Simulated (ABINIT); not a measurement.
# HgSe (F-43m) in ABINIT: a series of runs

The runs below take HgSe through single point, with PBE0, PBE.

Program: ABINIT 10.8.3 (patched build). These are calculated values, not measurements. Logs are shortened: lines on timing, memory, paths and dates and some standing lists are left out, and cuts for length are marked. The log counts tension as positive stress, the text compression.

### Step 1. Starting point

It takes space group F-43m (No. 216, cubic). The conventional cell has a = 6.078 Å, b = 6.078 Å, c = 6.078 Å, α = 90.00°, β = 90.00°, γ = 90.00°. Hg (site symmetry -43m) has 4 Se at 2.63 Å as nearest neighbours. Se (site symmetry -43m) has 4 Hg at 2.63 Å as nearest neighbours.

### Step 2. Single point, PBE0

The input, run.abi:

```
# Pseudopotentials
pp_dirpath "./"
pseudos "Hg_ONCV_PBE-1.2.upf, Se_ONCV_PBE-1.2.upf"

# Structure
acell 4.2977950161 4.2977950161 4.2977950161 Angstrom
rprim
     0.0000000000     0.7071067812     0.7071067812
     0.7071067812     0.0000000000     0.7071067812
     0.7071067812     0.7071067812     0.0000000000
ntypat 2
znucl 80 34
natom 2
typat 1 2
xred
     0.0000000000     0.0000000000     0.0000000000
     0.7500000000     0.7500000000     0.7500000000

# Plane-wave basis
ecut 26.0

# k points
kptopt 1
ngkpt 3 3 3
nshiftk 1
shiftk 0.0 0.0 0.0

# Exchange and correlation
ixc 41
hyb_mixing 0.05

# Bands and occupations
nband 17
occopt 3
tsmear 0.05 eV

# SCF cycle
nstep 60
toldfe 1.0e-7

# Output
iomode 3
prtwf 0
prtden 0
prteig 0
prtebands 0
enunit 1
```

Potentials or basis: SG15 NC PBE v1.2.

The run is started by

```sh
mpirun --bind-to none -np 4 abinit run.abi > log 2>&1
```

run.abo:

```text
.Version 10.8.3 of ABINIT
 Symmetries : space group F-4 3 m (#216); Bravais cF (face-center cubic)
================================================================================
 Values of the parameters that define the memory need of the present run
     intxc =       0    ionmov =       0      iscf =       7    lmnmax =       8
     lnmax =       8     mgfft =      40  mpssoang =       4    mqgrid =    3001
     natom =       2  nloc_mem =       1    nspden =       1   nspinor =       1
    nsppol =       1      nsym =      24    n1xccc =       0    ntypat =       2
    occopt =       3   xclevel =       2
       mpw =        2424          nfft =       64000          nkpt =           4
================================================================================
================================================================================

--------------------------------------------------------------------------------
------------- Echo of variables that govern the present computation ------------
--------------------------------------------------------------------------------
 -outvars: echo values of preprocessed input variables --------
            acell      8.1216555257E+00  8.1216555257E+00  8.1216555257E+00 Bohr
              amu      2.00590000E+02  7.89600000E+01
             ecut      2.60000000E+01 Hartree
           enunit           1
   hyb_mixing          5.0000000000E-02
              ixc          41
         kptrlatt        3    0    0      0    3    0      0    0    3
          kptrlen      2.43649666E+01
            natom           2
            nband          17
          nbandhf          17
            ngfft          40      40      40
             nkpt           4
           nkpthf          27
            nstep          60
             nsym          24
           ntypat           2
           occopt           3
           prtden           0
        prtebands           0
           prteig           0
            prtwf           0
            rprim      0.0000000000E+00  7.0710678120E-01  7.0710678120E-01
                       7.0710678120E-01  0.0000000000E+00  7.0710678120E-01
                       7.0710678120E-01  7.0710678120E-01  0.0000000000E+00
          spgroup         216
           toldfe      1.00000000E-07 Hartree
           tsmear      1.83746611E-03 Hartree
            typat      1  2
          usefock           1
           xangst      0.0000000000E+00  0.0000000000E+00  0.0000000000E+00
                       4.5585000001E+00  4.5585000001E+00  4.5585000001E+00
            xcart      0.0000000000E+00  0.0000000000E+00  0.0000000000E+00
                       8.6143165452E+00  8.6143165452E+00  8.6143165452E+00
             xred      0.0000000000E+00  0.0000000000E+00  0.0000000000E+00
                       7.5000000000E-01  7.5000000000E-01  7.5000000000E-01
            znucl       80.00000   34.00000

================================================================================

 chkinp: Checking input parameters for consistency.

================================================================================
== DATASET  1 ==================================================================

--- !DatasetInfo
iteration_state: {dtset: 1, }
dimensions: {natom: 2, nkpt: 4, mband: 17, nsppol: 1, nspinor: 1, nspden: 1, mpw: 2424, }
cutoff_energies: {ecut:  26.0, pawecutdg:  -1.0, }
electrons: {nelect:   2.60000000E+01, charge:   0.00000000E+00, occopt:   3.00000000E+00, tsmear:   1.83746611E-03, }
meta: {optdriver: 0, ionmov: 0, optcell: 0, iscf: 7, paral_kgb: 0, }
...

 Exchange-correlation functional for the present dataset will be:
  PBE0 with alpha=0.25

 Real(R)+Recip(G) space primitive vectors, cartesian coordinates (Bohr,Bohr^-1):
 R(1)=  0.0000000  5.7428777  5.7428777  G(1)= -0.0870644  0.0870644  0.0870644
 R(2)=  5.7428777  0.0000000  5.7428777  G(2)=  0.0870644 -0.0870644  0.0870644
 R(3)=  5.7428777  5.7428777  0.0000000  G(3)=  0.0870644  0.0870644 -0.0870644
 Unit cell volume ucvol=  3.7880761E+02 bohr^3
 Angles (23,13,12)=  6.00000000E+01  6.00000000E+01  6.00000000E+01 degrees

 getcut: wavevector=  0.0000  0.0000  0.0000  ngfft=  40  40  40
         ecut(hartree)=     26.000   => boxcut(ratio)=   2.14567

--- Pseudopotential description ------------------------------------------------
- pspini: atom type   1  psp file is ./Hg_ONCV_PBE-1.2.upf
12 -101130 3 -1 602                           pspcod,pspxc,lmax,lloc,mmax
     nproj     2     2     2     2

- pspini: atom type   2  psp file is ./Se_ONCV_PBE-1.2.upf
12 -101130 2 -1 602                           pspcod,pspxc,lmax,lloc,mmax
     nproj     2     2     2     0

   9.46936755E+02                                ecore*ucvol(ha*bohr**3)
--------------------------------------------------------------------------------

================================================================================

--- !BeginCycle
iteration_state: {dtset: 1, }
solver: {iscf: 7, nstep: 60, nline: 4, wfoptalg: 0, }
tolerances: {toldfe: 1.00E-07, }
...

     iter   Etot(hartree)      deltaE(h)  residm     vres2
 ETOT  1  -163.67910180473    -1.637E+02 5.974E-02 1.777E+02
 ETOT  2  -164.57961336564    -9.005E-01 2.946E-04 7.219E+01
 ETOT  3  -164.59774311951    -1.813E-02 2.651E-04 1.276E+00
 ETOT  4  -164.59813406733    -3.909E-04 7.473E-05 5.364E-02
 ETOT  5  -164.59813771069    -3.643E-06 1.526E-05 1.837E-02
 ETOT  6  -164.59813854021    -8.295E-07 9.238E-06 4.818E-04
 ETOT  7  -164.59813703558     1.505E-06 2.605E-06 1.166E-05
 ETOT  8  -164.59813585743     1.178E-06 1.304E-06 1.335E-06
 ETOT  9  -164.59813500545     8.520E-07 4.095E-07 8.079E-08
 ETOT 10  -164.59813440243     6.030E-07 1.873E-07 3.725E-09
 ETOT 11  -164.59813398168     4.207E-07 6.205E-08 8.872E-10
 ETOT 12  -164.59813369098     2.907E-07 2.730E-08 5.147E-11
 ETOT 13  -164.59813349147     1.995E-07 9.404E-09 4.443E-11
 ETOT 14  -164.59813335517     1.363E-07 4.013E-09 1.635E-12
 ETOT 15  -164.59813326231     9.286E-08 1.431E-09 2.795E-11
 ETOT 16  -164.59813319920     6.311E-08 5.938E-10 4.683E-13

 At SCF step   16, etot is converged :
  for the second time, diff in etot=  6.311E-08 < toldfe=  1.000E-07

 Cartesian components of stress tensor (hartree/bohr^3)
  sigma(1 1)= -1.85393514E-04  sigma(3 2)=  0.00000000E+00
  sigma(2 2)= -1.85393514E-04  sigma(3 1)=  0.00000000E+00
  sigma(3 3)= -1.85393514E-04  sigma(2 1)=  0.00000000E+00

--- !ResultsGS
iteration_state: {dtset: 1, }
comment   : Summary of ground state results
lattice_vectors:
- [  0.0000000,   5.7428777,   5.7428777, ]
- [  5.7428777,   0.0000000,   5.7428777, ]
- [  5.7428777,   5.7428777,   0.0000000, ]
lattice_lengths: [   8.12166,    8.12166,    8.12166, ]
lattice_angles: [ 60.000,  60.000,  60.000, ] # degrees, (23, 13, 12)
lattice_volume:   3.7880761E+02
convergence: {deltae:  6.311E-08, res2:  4.683E-13, residm:  5.938E-10, diffor: null, }
etotal    :  -1.64598133E+02
entropy   :   0.00000000E+00
fermie    :   1.92526303E-01
cartesian_stress_tensor: # hartree/bohr^3
- [ -1.85393514E-04,   0.00000000E+00,   0.00000000E+00, ]
- [  0.00000000E+00,  -1.85393514E-04,   0.00000000E+00, ]
- [  0.00000000E+00,   0.00000000E+00,  -1.85393514E-04, ]
pressure_GPa:   5.4545E+00
xred      :
- [  0.0000E+00,   0.0000E+00,   0.0000E+00, Hg]
- [  7.5000E-01,   7.5000E-01,   7.5000E-01, Se]
cartesian_forces: # hartree/bohr
- [ -0.00000000E+00,  -0.00000000E+00,  -0.00000000E+00, ]
- [ -0.00000000E+00,  -0.00000000E+00,  -0.00000000E+00, ]
force_length_stats: {min:   0.00000000E+00, max:   0.00000000E+00, mean:   0.00000000E+00, }
...

 Integrated electronic density in atomic spheres:
 ------------------------------------------------
 Atom  Sphere_radius  Integrated_density
    1        2.00000         16.54790371
    2        2.00000          3.27949473
================================================================================

 ----iterations are completed or convergence reached----

 Mean square residual over all n,k,spin=   87.492E-13; max=  59.384E-11
 reduced coordinates (array xred) for    2 atoms
       0.000000000000      0.000000000000      0.000000000000
       0.750000000000      0.750000000000      0.750000000000
 rms dE/dt=  0.0000E+00; max dE/dt=  0.0000E+00; dE/dt below (all hartree)
    1       0.000000000000      0.000000000000      0.000000000000
    2       0.000000000000      0.000000000000      0.000000000000

 cartesian coordinates (angstrom) at end:
    1      0.00000000000000     0.00000000000000     0.00000000000000
    2      4.55850000013781     4.55850000013781     4.55850000013781

 cartesian forces (hartree/bohr) at end:
    1     -0.00000000000000    -0.00000000000000    -0.00000000000000
    2     -0.00000000000000    -0.00000000000000    -0.00000000000000
 frms,max,avg= 0.0000000E+00 0.0000000E+00   0.000E+00  0.000E+00  0.000E+00 h/b

 cartesian forces (eV/Angstrom) at end:
    1     -0.00000000000000    -0.00000000000000    -0.00000000000000
    2     -0.00000000000000    -0.00000000000000    -0.00000000000000
 frms,max,avg= 0.0000000E+00 0.0000000E+00   0.000E+00  0.000E+00  0.000E+00 e/A
 length scales=  8.121655525720  8.121655525720  8.121655525720 bohr
              =  4.297795016100  4.297795016100  4.297795016100 angstroms
 Fermi (or HOMO) energy (eV) =   5.23891   Average Vxc (eV)=  -8.69416
 Eigenvalues (   eV  ) for nkpt=   4  k points:
 kpt#   1, nband= 17, wtk=  0.03704, kpt=  0.0000  0.0000  0.0000 (reduced coord)
-110.60541  -58.61674  -58.61674  -58.61674   -8.54503   -2.27552   -2.27551   -2.27551
  -1.53748   -1.53748    4.31150    5.20408    5.20416    5.20451   10.93026   10.93026
  10.93026
 prteigrs : prtvol=0 or 1, do not print more k-points.

--- !EnergyTerms
iteration_state     : {dtset: 1, }
comment             : Components of total free energy in Hartree
kinetic             :  5.05556562346198E+01
hartree             :  5.52962208507259E+01
xc                  : -1.51057773525856E+01
Ewald energy        : -9.53992324413702E+01
psp_core            :  2.49978280310827E+00
local_psp           : -1.66037095995173E+02
non_local_psp+x     :  3.59257260772797E+00
internal            : -1.64597873292947E+02
'-kT*entropy'       : -2.59906248778900E-04
total_energy        : -1.64598133199196E+02
...

--- !EnergyTermsDC
iteration_state     : {dtset: 1, }
comment             : '"Double-counting" decomposition of free energy'
band_energy         : -2.17302697212319E+01
Ewald energy        : -9.53992324413702E+01
psp_core            :  2.49978280310827E+00
xc_dc               : -4.99681537865976E+01
internal            : -1.64597873146091E+02
'-kT*entropy'       : -2.59906248778900E-04
total_energy_dc     : -1.64598133052340E+02
...

 Cartesian components of stress tensor (hartree/bohr^3)
  sigma(1 1)= -1.85393514E-04  sigma(3 2)=  0.00000000E+00
  sigma(2 2)= -1.85393514E-04  sigma(3 1)=  0.00000000E+00
  sigma(3 3)= -1.85393514E-04  sigma(2 1)=  0.00000000E+00

-Cartesian components of stress tensor (GPa)         [Pressure=  5.4545E+00 GPa]
- sigma(1 1)= -5.45446550E+00  sigma(3 2)=  0.00000000E+00
- sigma(2 2)= -5.45446550E+00  sigma(3 1)=  0.00000000E+00
- sigma(3 3)= -5.45446550E+00  sigma(2 1)=  0.00000000E+00

== END DATASET(S) ==============================================================
================================================================================

 -outvars: echo values of variables after computation  --------
            acell      8.1216555257E+00  8.1216555257E+00  8.1216555257E+00 Bohr
           etotal     -1.6459813320E+02
            fcart     -0.0000000000E+00 -0.0000000000E+00 -0.0000000000E+00
                      -0.0000000000E+00 -0.0000000000E+00 -0.0000000000E+00
            rprim      0.0000000000E+00  7.0710678120E-01  7.0710678120E-01
                       7.0710678120E-01  0.0000000000E+00  7.0710678120E-01
                       7.0710678120E-01  7.0710678120E-01  0.0000000000E+00
           strten     -1.8539351415E-04 -1.8539351415E-04 -1.8539351415E-04
                       0.0000000000E+00  0.0000000000E+00  0.0000000000E+00
           xangst      0.0000000000E+00  0.0000000000E+00  0.0000000000E+00
                       4.5585000001E+00  4.5585000001E+00  4.5585000001E+00
             xred      0.0000000000E+00  0.0000000000E+00  0.0000000000E+00
                       7.5000000000E-01  7.5000000000E-01  7.5000000000E-01
 Calculation completed.
```

It took 4.1 min on 4 MPI ranks of Arm Neoverse V1, shared host; peak memory 0.36 GiB.

What came out:

- Free energy: -4478.9434 eV
- Pressure: 5.5 GPa
- Band gap on the k mesh: none (metal or under the smearing width)
- Valence electrons inside the program's atomic spheres: Hg 16.55; Se 3.28

Caveat: the k mesh is coarse (spacing up to 0.60 Å⁻¹), so the values aren't converged, least of all with exact exchange; exact exchange is summed on a coarse mesh, which widens gaps by tenths of an eV; the potentials were made for another functional, which shifts forces and pressure.

[end of part 1 of 2]
